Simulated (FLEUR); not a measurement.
# HgSe (F-43m) in FLEUR: a series of runs, part 2 of 2

FLEUR MaX-R8.1 (later development tree). Earlier steps stand in the parts before.

## 5. Equation of state, PBE, 28.07 Å³/atom

Changes to inp.xml since step 4:

```diff
@@ -24,3 +24,3 @@
       <xi:include xmlns:xi="http://www.w3.org/2001/XInclude" href="sym.xml"> </xi:include>
-      <bulkLattice scale="0.9864848297">
+      <bulkLattice scale="1.0000000000">
          <bravaisMatrix>
```

Command:

```bash
$ inpgen -f crystal.txt -profile veryFastHighL
$ # inp.xml edited to the form shown
$ fleur_MPI
```

Results (log left out):

- Free energy: -601155.7862 eV
- Band gap on the k mesh: none (metal or under the smearing width)
- Valence electrons inside the program's atomic spheres: Hg 17.38; Se 13.98 (radii Hg 2.23, Se 2.23 bohr)

## 6. Equation of state, PBE, 29.19 Å³/atom (volume scaled by 1.04)

Changes to inp.xml since step 5:

```diff
@@ -24,3 +24,3 @@
       <xi:include xmlns:xi="http://www.w3.org/2001/XInclude" href="sym.xml"> </xi:include>
-      <bulkLattice scale="1.0000000000">
+      <bulkLattice scale="1.0131594038">
          <bravaisMatrix>
```

Potentials or basis: all-electron, FLAPW.

Command:

```bash
$ inpgen -f crystal.txt -profile veryFastHighL
$ # inp.xml edited to the form shown
$ fleur_MPI
```

The run converged. Its results:

```yaml
Free_energy: -601155.8225 eV
Band_gap_on_the_k_mesh: none (metal or under the smearing width)
Valence_electrons_inside_the_program's_atomic_spheres: Hg 17.37; Se 13.95 (radii Hg 2.23, Se 2.23 bohr)
```

## 7. Equation of state, PBE, 29.75 Å³/atom (volume scaled by 1.06)

Changes to inp.xml since step 6:

```diff
@@ -24,3 +24,3 @@
       <xi:include xmlns:xi="http://www.w3.org/2001/XInclude" href="sym.xml"> </xi:include>
-      <bulkLattice scale="1.0131594038">
+      <bulkLattice scale="1.0196128224">
          <bravaisMatrix>
```

Command:

```bash
$ inpgen -f crystal.txt -profile veryFastHighL
$ # inp.xml edited to the form shown
$ fleur_MPI
```

The run converged. Its results:

```yaml
Free_energy: -601155.8383 eV
Band_gap_on_the_k_mesh: none (metal or under the smearing width)
Valence_electrons_inside_the_program's_atomic_spheres: Hg 17.36; Se 13.94 (radii Hg 2.23, Se 2.23 bohr)
```

## 8. Band structure, PBE

Changes to inp.xml since step 7:

```diff
@@ -6,3 +6,3 @@
    <calculationSetup>
-      <cutoffs Kmax="3.5" Gmax="17.5" GmaxXC="17.5" numbands="0"/>
+      <cutoffs Kmax="4.0" Gmax="20.0" GmaxXC="20.0" numbands="0"/>
       <scfLoop itmax="60" minDistance="0.00001" maxIterBroyd="15" imix="Anderson" alpha="0.05" precondParam="0.0" spinf="2.0" sdNocoIR="T"/>
@@ -24,3 +24,3 @@
       <xi:include xmlns:xi="http://www.w3.org/2001/XInclude" href="sym.xml"> </xi:include>
-      <bulkLattice scale="1.0196128224">
+      <bulkLattice scale="1.0">
          <bravaisMatrix>
@@ -34,4 +34,4 @@
       <species name="Mercury (Hg)" element="Hg" atomicNumber="80">
-         <mtSphere radius="2.23" gridPoints="761" logIncrement="0.017"/>
-         <atomicCutoffs lmax="8" lnonsphr="6"/>
+         <mtSphere radius="2.3" gridPoints="761" logIncrement="0.017"/>
+         <atomicCutoffs lmax="6" lnonsphr="4"/>
          <electronConfig flipSpins="F">
@@ -48,4 +48,4 @@
       <species name="Selenium (Se)" element="Se" atomicNumber="34">
-         <mtSphere radius="2.23" gridPoints="761" logIncrement="0.016"/>
-         <atomicCutoffs lmax="8" lnonsphr="6"/>
+         <mtSphere radius="2.3" gridPoints="761" logIncrement="0.016"/>
+         <atomicCutoffs lmax="6" lnonsphr="4"/>
          <electronConfig flipSpins="F">
```

Input file crystal.txt:

```
HgSe
&input cartesian=F /
0.0000000000  3.0390000000  3.0390000000
3.0390000000  0.0000000000  3.0390000000
3.0390000000  3.0390000000  0.0000000000
1.8897261246
1.0 1.0 1.0

2
80 0.0000000000  0.0000000000  0.0000000000
34 0.7500000000  0.7500000000  0.7500000000

&kpt div1=8 div2=8 div3=8 gamma=T /
```

Changes to inp.xml (bands) since step 2:

```diff
@@ -6,3 +6,3 @@
    <calculationSetup>
-      <cutoffs Kmax="3.5" Gmax="17.5" GmaxXC="17.5" numbands="0"/>
+      <cutoffs Kmax="4.0" Gmax="20.0" GmaxXC="20.0" numbands="0"/>
       <scfLoop itmax="60" minDistance="0.00001" maxIterBroyd="15" imix="Anderson" alpha="0.05" precondParam="0.0" spinf="2.0" sdNocoIR="T"/>
@@ -35,3 +35,3 @@
          <mtSphere radius="2.3" gridPoints="761" logIncrement="0.017"/>
-         <atomicCutoffs lmax="8" lnonsphr="6"/>
+         <atomicCutoffs lmax="6" lnonsphr="4"/>
          <electronConfig flipSpins="F">
@@ -49,3 +49,3 @@
          <mtSphere radius="2.3" gridPoints="761" logIncrement="0.016"/>
-         <atomicCutoffs lmax="8" lnonsphr="6"/>
+         <atomicCutoffs lmax="6" lnonsphr="4"/>
          <electronConfig flipSpins="F">
```

Potentials or basis: all-electron, FLAPW.

Command:

```bash
$ inpgen -f crystal.txt -profile fast
$ # inp.xml edited to the form shown
$ fleur_MPI
$ fleur_MPI   # second run, on inp.xml (bands)
```

Log:

```text
Welcome to FLEUR        (www.flapw.de)
      MaX-Release 8.1          (www.max-centre.eu)

 ========== k-point set info ==========
 Selected k-point list: default-1
 k-point list type: mesh
 8 x 8 x 8
 Number of k points: 29

 ------------Calculation Setup---------------------------
 Number of MPI-tasks      :            1
 Number of PE/node        :            1
 Number of OMP-threads    :            1
 Most efficient MPI parallelization for:
           1          29
 Additional eigenvalue parallelization possible
 Number of basis functions:          489
 --------------------------------------------------------
 Iteration:     1   Distance:       8.63349320 me/bohr^3
 Iteration:     2   Distance:       7.93373452 me/bohr^3
 Iteration:     3   Distance:       4.43359228 me/bohr^3
 Iteration:     4   Distance:       1.20923437 me/bohr^3
 Iteration:     5   Distance:       0.96064588 me/bohr^3
 Iteration:     6   Distance:       0.16168600 me/bohr^3
 Iteration:     7   Distance:       0.06663217 me/bohr^3
 Iteration:     8   Distance:       0.04937004 me/bohr^3
 Iteration:     9   Distance:       0.00735181 me/bohr^3
 Iteration:    10   Distance:       0.00621910 me/bohr^3
 Iteration:    11   Distance:       0.00170161 me/bohr^3
 Iteration:    12   Distance:       0.00019437 me/bohr^3
 Iteration:    13   Distance:       0.00018501 me/bohr^3
 Iteration:    14   Distance:       0.00002095 me/bohr^3
 Iteration:    15   Distance:       0.00000197 me/bohr^3

 ********************************************************************
 Run finished successfully
 Stop message:
   all done
 ********************************************************************
```

output (bands):

```text
Welcome to FLEUR        (www.flapw.de)
      MaX-Release 8.1          (www.max-centre.eu)

 ========== k-point set info ==========
 Selected k-point list: path-1
 k-point list type: path
 Number of k points: 60

 ------------Calculation Setup---------------------------
 Number of MPI-tasks      :            1
 Number of PE/node        :            1
 Number of OMP-threads    :            1
 Most efficient MPI parallelization for:
           1           2           3           4           5           6          10          12          15          20          30          60
 Additional eigenvalue parallelization possible
 Number of basis functions:          493
 --------------------------------------------------------
 Fermi energy correction for metals:
 Fermi energy in bands.* files may not be consistent with last density.
 Please correct it manually (e.g. in band.gnu file).

 Note: Band structure data (together with different weights) is also stored in the banddos.hdf file.
       A convenient way of extracting and plotting the data from that file is by making use of the

 ********************************************************************
 Run finished successfully
 Stop message:
   Charge density postprocessing done.
 ********************************************************************
```

out.xml (last iteration):

```text
<iteration numberForCurrentRun="   15" overallNumber="   15">
         <energyParameters units="Htr">
            <atomicEP atomType="1" spin="1" branch="6s" branchLowest="-4.00" branchHighest="1.60" value="-0.0402350811"/>
            <atomicEP atomType="1" spin="1" branch="6p" branchLowest="-2.07" branchHighest="2.70" value="0.1369560813"/>
            <atomicEP atomType="1" spin="1" branch="5d" branchLowest="-12.45" branchHighest="0.23" value="-0.0257564916"/>
            <atomicEP atomType="1" spin="1" branch="5f" branchLowest="-3.19" branchHighest="2.56" value="0.4347741979"/>
            <loAtomicEP atomType="1" spin="1" branch="5s" branchLowest="-27.87" branchHighest="-4.00" value="-4.0039090103"/>
            <loAtomicEP atomType="1" spin="1" branch="5p" branchLowest="-20.81" branchHighest="-2.07" value="-2.1584799137"/>
            <loAtomicEP atomType="1" spin="1" branch="5p" branchLowest="-20.81" branchHighest="-2.07" value="-2.1584799137"/>
            <loAtomicEP atomType="1" spin="1" branch="5d" branchLowest="-12.45" branchHighest="0.23" value="-0.0464829987"/>
            <loAtomicEP atomType="1" spin="1" branch="5f" branchLowest="-3.19" branchHighest="2.56" value="0.4347692553"/>
            <atomicEP atomType="2" spin="1" branch="4s" branchLowest="-7.43" branchHighest="0.30" value="-0.2815175784"/>
            <atomicEP atomType="2" spin="1" branch="4p" branchLowest="-5.21" branchHighest="0.99" value="0.0527679175"/>
            <atomicEP atomType="2" spin="1" branch="4d" branchLowest="-1.53" branchHighest="2.18" value="0.3151672452"/>
            <atomicEP atomType="2" spin="1" branch="4f" branchLowest="-9.99" branchHighest="3.11" value="0.4814106541"/>
            <loAtomicEP atomType="2" spin="1" branch="3d" branchLowest="-9.99" branchHighest="-1.53" value="-1.5374119023"/>
            <loAtomicEP atomType="2" spin="1" branch="4s" branchLowest="-7.43" branchHighest="0.30" value="-0.2815175784"/>
            <loAtomicEP atomType="2" spin="1" branch="4p" branchLowest="-5.21" branchHighest="0.99" value="0.0498938754"/>
            <loAtomicEP atomType="2" spin="1" branch="4f" branchLowest="-9.99" branchHighest="3.11" value="0.4814139037"/>
         </energyParameters>
         <eigenvalues>
            <eigenvaluesAt spin="1" ikpt="1" k_x="0.00000000" k_y="0.00000000" k_z="0.00000000">
                      -4.0038758120       -2.1068239420       -2.1068239420       -2.1068239420       -1.5394635351
[... 93 lines left out ...]
            <isomerShift atomType="1" nucleusRadius="0.0001383" averageDensity="2522858.31138"/>
            <isomerShift atomType="2" nucleusRadius="0.0001013" averageDensity="40033.81816"/>
            <electricFieldGradient atomType="1" VXX="0.00000" VYY="0.00000" VZZ="0.00000" asymParam="0.00000">
            </electricFieldGradient>
            <electricFieldGradient atomType="2" VXX="0.00000" VYY="0.00000" VZZ="0.00000" asymParam="0.00000">
            </electricFieldGradient>
         </moessbauerParams>
         <totalEnergy                                    value="   -22092.0861381697" units="Htr">
            <sumOfEigenvalues                            value="   -13522.7158292421">
               <coreElectrons value="-13486.3839691156"/>
               <valenceElectrons value="-36.3318601265"/>
            </sumOfEigenvalues>
            <densityCoulombPotentialIntegral value="-38098.1582874346"/>
            <densityEffectivePotentialIntegral value="-38701.9348885879"/>
            <chargeDenXCDenIntegral value="-461.8285162096"/>
            <FockExchangeEnergyValence value="0.0000000000"/>
            <FockExchangeEnergyCore value="0.0000000000"/>
            <atomTypeDependentContributions atomType="1">
               <electronNucleiInteractionDifferentMTs value="24773.8870233386"/>
               <MadelungTerm value="-45.7552880162"/>
            </atomTypeDependentContributions>
            <atomTypeDependentContributions atomType="2">
               <electronNucleiInteractionDifferentMTs value="2924.5148896742"/>
               <MadelungTerm value="-16.2403365594"/>
            </atomTypeDependentContributions>
            <tkbTimesEntropy value="0.0000220173"/>
            <freeEnergy value="-22092.0861601870"/>
            <extrapolationTo0K value="-22092.0861491784"/>
         </totalEnergy>
         <densityConvergence units="me/bohr^3">
            <chargeDensity spin="1" distance="0.0000019718"/>
         </densityConvergence>
      </iteration>
```

Hardware: 1 thread of Arm Neoverse V1, shared host.

What came out:

| Item | Value |
| --- | --- |
| Free energy | -601156.2895 eV |
| Band gap along the path | none (metal or under the smearing width) |
| Valence electrons inside the program's atomic spheres | Hg 17.64; Se 14.20 (radii Hg 2.3, Se 2.3 bohr) |

Levels at the corners of the path, in eV from the Fermi level:
| point | band 15 | band 16 | band 17 | band 18 | band 19 | band 20 | band 21 | band 22 |
| --- | --- | --- | --- | --- | --- | --- | --- | --- |
| Γ | -6.48 | -0.99 | -0.06 | -0.06 | -0.06 | 5.44 | 5.44 | 5.44 |
| X | -6.11 | -5.15 | -2.37 | -2.37 | 2.74 | 2.95 | 8.40 | 9.81 |
| W | -5.86 | -5.36 | -2.81 | -2.48 | 3.57 | 5.08 | 6.04 | 7.41 |
| K | -5.95 | -5.32 | -2.95 | -1.94 | 2.88 | 4.43 | 7.91 | 8.17 |
| Γ | -6.48 | -0.99 | -0.06 | -0.06 | -0.06 | 5.44 | 5.44 | 5.44 |
| L | -6.15 | -5.58 | -1.03 | -1.03 | 1.06 | 6.21 | 6.21 | 6.95 |
| U | -5.95 | -5.32 | -2.95 | -1.94 | 2.88 | 4.43 | 7.91 | 8.17 |
| W | -5.86 | -5.36 | -2.81 | -2.48 | 3.57 | 5.08 | 6.04 | 7.41 |
| L | -6.15 | -5.58 | -1.03 | -1.03 | 1.06 | 6.21 | 6.21 | 6.95 |
| K | -5.95 | -5.32 | -2.95 | -1.94 | 2.88 | 4.43 | 7.91 | 8.17 |
| U | -5.95 | -5.32 | -2.95 | -1.94 | 2.88 | 4.43 | 7.91 | 8.17 |
| X | -6.11 | -5.15 | -2.37 | -2.37 | 2.74 | 2.95 | 8.40 | 9.81 |

Core levels (eV from the Fermi level):
| atom | levels |
| --- | --- |
| 1 Hg | 1s1/2 -83046.0, 2s1/2 -14703.5, 2p1/2 -14104.4, 2p3/2 -12156.3, 3s1/2 -3486.4, 3p1/2 -3217.2, 3p3/2 -2785.6, 4s1/2 -764.1, 3d3/2 -2341.1, 3d5/2 -2248.7, 4p1/2 -648.8, 4p3/2 -544.6, 4d3/2 -356.4, 4d5/2 -337.0, 4f5/2 -94.8, 4f7/2 -90.6 |
| 2 Se | 1s1/2 -12495.4, 2s1/2 -1600.8, 2p1/2 -1435.5, 2p3/2 -1393.7, 3s1/2 -207.8, 3p1/2 -151.3, 3p3/2 -145.4 |

Caveat: spin-orbit coupling is left out, which moves the levels of the heavy elements.
